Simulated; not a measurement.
The system is CrSBr.

```
Br Cr S
1.0
     3.54046    0.00000    0.00000
     0.00000    4.75547    0.00000
     0.00000    0.00000    8.39404
Br Cr S
2 2 2
Direct
  0.50000 0.50000 0.33404
  0.00000 0.00000 0.66596
  0.00000 0.50000 0.12126
  0.50000 0.00000 0.87874
  0.00000 0.00000 0.07050
  0.50000 0.50000 0.92950
```

The cell is a database's computed one.

Base run:

```yaml
Program: an electronic-structure code
Functional: PBEsol
Potentials_or_basis: built-in PAW
Cutoff: "420 eV (not typed: the program's choice for these potentials)"
k_mesh: 8 × 6 × 3
Occupations: fermi-dirac, width 0.05 eV
Spin: collinear spin, ferromagnetic start
Starting_moments: "[0.0, 0.0, 3.0, 3.0, 0.0, 0.0] μB"
```

Its results: band gap on the k mesh 0.30 eV, direct; pressure -2.9 GPa; largest force 0.342 eV/Å.

Q: The run is repeated on the same cell with these changes: spin from collinear spin, ferromagnetic start to no spin polarisation. What comes out?

A: Band gap on the k mesh none (metal or under the smearing width); pressure -7.9 GPa; largest force 0.712 eV/Å.

Caveats: the PAW data sets come from PBE, with cores solved anew for the run's functional, which leaves a small shift of forces and pressure; odd divisions of the mesh miss points on the zone boundary, where band edges often lie, so the gap on the mesh can be too wide (some runs); semilocal functionals often make such compounds metallic where correlation or magnetic order opens a gap, which also shifts bond lengths (some runs).

A k mesh can miss the band edges.

Cost: of two timed runs behind this (PBEsol single point; inputs of 6 atoms), the shorter needed 5.7 s of wall time and the longer 23 s, on 2 threads of Arm Neoverse V2. Launch command: `dft run input.yaml --threads 2 --pin off --max-ram 5632MiB --backend cpu --events-out ev --progress --plain --runs-dir out`. The hosts were shared with other jobs. The program was a development build.
